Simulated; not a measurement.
Crystal: PrSi2Rh2.

```
CELL_PARAMETERS angstrom
-2.05324 2.05324 5.09116
2.05324 -2.05324 5.09116
2.05324 2.05324 -5.09116
ATOMIC_POSITIONS crystal
Pr 0.00000 0.00000 0.00000
Rh 0.25000 0.75000 0.50000
Rh 0.75000 0.25000 0.50000
Si 0.37338 0.37338 0.00000
Si 0.62662 0.62662 0.00000
```

The cell is a database's computed one.

Alike in all runs: program unnamed; functional PBE; potentials or basis built-in PAW; cutoff 420 eV (not typed: the program's choice for these potentials); k mesh 9 × 9 × 9; occupations fermi-dirac, width 0.05 eV.

Starts and where they ended:

```tsv
start	free energy over the lowest (meV/atom)	net moment (μB)	site or absolute moments (μB)	gap
collinear spin, antiferromagnetic start of up to 2 μB	0.0	2.17	Pr +2.06; Rh -0.02; Si -0.00	none (metal or under the smearing width)
collinear spin, ferromagnetic start of up to 2 μB	0.0	2.17	Pr +2.06; Rh -0.02; Si -0.00	none (metal or under the smearing width)
no spin polarisation	119.1	-	-	none (metal or under the smearing width)
collinear spin, random start of up to 1.47 μB	0.0	-2.17	Pr -2.06; Rh +0.02; Si +0.00	none (metal or under the smearing width)
collinear spin, ferrimagnetic start of up to 2 μB	0.0	2.17	Pr +2.06; Rh -0.02; Si -0.00	none (metal or under the smearing width)
```

Allowing spin polarisation gains 119 meV/atom. A still lower state may exist.

Caveats: without U or exact exchange the f levels are misplaced, which can close gaps and shift moments and volumes; the magnetic or orbital state may not be the lowest (some runs); spin-orbit coupling is left out, which moves the levels of the heavy elements (some runs).

Run times: 5 timed runs behind this (PBE single point; inputs of 5 atoms) needed 4.7 to 31 s of wall time each (median 28 s), on 2 threads of Intel Xeon 6975P-C (Granite Rapids). Launch command: `dft run input.yaml --threads 2 --pin off --max-ram 5632MiB --backend cpu --events-out ev --progress --plain --runs-dir out`. The hosts were shared with other jobs. The program was a development build.
